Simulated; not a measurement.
Si: relaxation of cell and atoms with LDA

Crystal: Si.

```
Si
1.0
    -2.37137    2.37137    1.32927
     2.37137   -2.37137    1.32927
     2.37137    2.37137   -1.32927
Si
2
Direct
  0.50000 0.50000 0.00000
  0.25000 0.75000 0.50000
```

This isn't the form of Si at room conditions, which is diamond.

```json
{
 "Program": "unnamed code",
 "Task": "relaxation of cell and atoms",
 "Functional": "LDA",
 "Potentials or basis": "built-in PAW",
 "Cutoff": "420 eV (not typed: the program's choice for these potentials)",
 "k mesh": "11 × 11 × 11",
 "Occupations": "fermi-dirac, width 0.05 eV",
 "Spin": "no spin polarisation"
}
```

* Relaxed volume: 14.79 Å³/atom
* Relaxed cell: a = 3.626 Å, b = 3.626 Å, c = 3.626 Å, α = 97.25°, β = 97.25°, γ = 138.39°
* Space group after relaxing (to 0.05 Å): I4_1/amd (No. 141)
* Energy gained by relaxing: 4.3 meV/atom
* Ionic steps: 7
* Pressure after relaxing: 0.0 GPa
* Band gap on the k mesh: none (metal or under the smearing width)

The path:
| step | energy change (eV) | largest force (eV/Å) | volume (Å³) |
| --- | --- | --- | --- |
| 1 | 0.0000 | 0.0000 | 29.90 |
| 2 | -0.0016 | 0.0000 | 29.69 |
| 3 | -0.0036 | 0.0000 | 29.49 |
| 4 | -0.0075 | 0.0000 | 29.39 |
| 5 | -0.0085 | 0.0000 | 29.61 |
| 6 | -0.0086 | 0.0000 | 29.59 |
| 7 | -0.0086 | 0.0000 | 29.59 |

Final structure:
```
Si
1.0
    -2.39659    2.39659    1.28778
     2.39659   -2.39659    1.28778
     2.39659    2.39659   -1.28778
Si
2
Direct
  0.50000 0.50000 0.00000
  0.25000 0.75000 0.50000
```

Levels at points of the mesh, in eV from the Fermi level:
```csv
k point,band 1,band 2,band 3,band 4,band 5,band 6,band 7,band 8
"(0.00, 0.00, 0.00)",-13.97,-2.69,-2.69,-2.40,1.40,7.73,8.77,8.77
```

Wall time 6.9 s on 2 threads of AMD EPYC 7R13 Processor (Zen 3), on a shared host, peak memory 0.38 GiB.

Caveat: the plane-wave basis is chosen anew once the cell has moved, so the energies of steps on either side of that aren't comparable; the PAW data sets come from PBE, with cores solved anew for the run's functional, which leaves a small shift of forces and pressure.
